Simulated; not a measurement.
## Energy against total moment in CoB₂W₂

System: CoB₂W₂, a measured crystal structure (space group Immm); the cell holds 5 atoms. Sizeable forces remain on the atoms, so the positions aren't those of the computed minimum. Source: COD entry 1510989; it may be a high-temperature, high-pressure or metastable form.

```yaml
crystal:
  lattice:
    - [-1.58850, 2.28200, 3.53750]
    - [1.58850, -2.28200, 3.53750]
    - [1.58850, 2.28200, -3.53750]
  atoms:
    - { symbol: Co, position: [0.00000, 0.00000, 0.00000] }
    - { symbol: W, position: [0.29500, 0.79500, 0.50000] }
    - { symbol: W, position: [0.70500, 0.20500, 0.50000] }
    - { symbol: B, position: [0.70000, 0.50000, 0.20000] }
    - { symbol: B, position: [0.30000, 0.50000, 0.80000] }
```

Numbers behind element symbols give the atom's place in this list.

These are results of DFT, PBE, PAW, plane waves, scalar-relativistic, not measurements.

```
Plane-wave cutoff : 420 eV
k-point mesh      : 6×7×8 (Γ-centred)
Occupations       : Gaussian smearing, 0.1 eV
```

Site moments are integrals over atomic spheres and don't add up to the total.

For a metal this mesh leaves errors of several meV/atom. The mesh has less symmetry than the lattice, which lowers the symmetry of the run.

Each run fixes N↑ − N↓ and starts with that moment spread in parallel over the Co, W atoms; no search for lower states follows. Energies are free energies per cell above the lowest run, the runs with a free moment included. A row is the solution that its start led to, not a proven minimum at that M. The run at M = 0 starts without moments and gives the spin-unpolarised solution; a state with cancelling moments wasn't tried, and may lie lower. The program warns that the SCF threshold is loose for stress, so pressures can be off by 0.1 GPa or more.

The run at M = 1.50 μB took 17 s on 2 threads of Arm Neoverse V2, with other jobs on the host, peak memory 0.64 GiB.

```
fixed M (μB/cell)  F − F(lowest) (meV/cell)  moments of Co1 W2 W3 (μB)  pressure (GPa)
             0.00                         0             0.00 0.00 0.00             2.4
             0.38                        16             0.25 0.04 0.04             2.6
             0.75                        61             0.48 0.08 0.08             3.0
             1.12                       140             0.68 0.12 0.12             3.7
             1.50                       269             0.86 0.18 0.18             4.7
             1.88                       455             1.04 0.24 0.24             6.0
             2.25                       687             1.19 0.30 0.30             7.4
             2.62                       964             1.33 0.37 0.37             9.1
             3.00                      1294             1.46 0.44 0.44            11.0
```

The lowest fixed-moment run is the one at M = 0.00 μB (0 meV). With the constraint released: “parallel moments, free total moment [Co1 3.00, W2 1.00, W3 1.00 μB]” ends at 0.00 μB, 0 meV; “parallel moments scaled by 0.1, free total moment [Co1 0.30, W2 0.10, W3 0.10 μB]” ends at 0.00 μB, 0 meV. The k-mesh has less symmetry than the lattice, and differences of a few meV aren't converged.
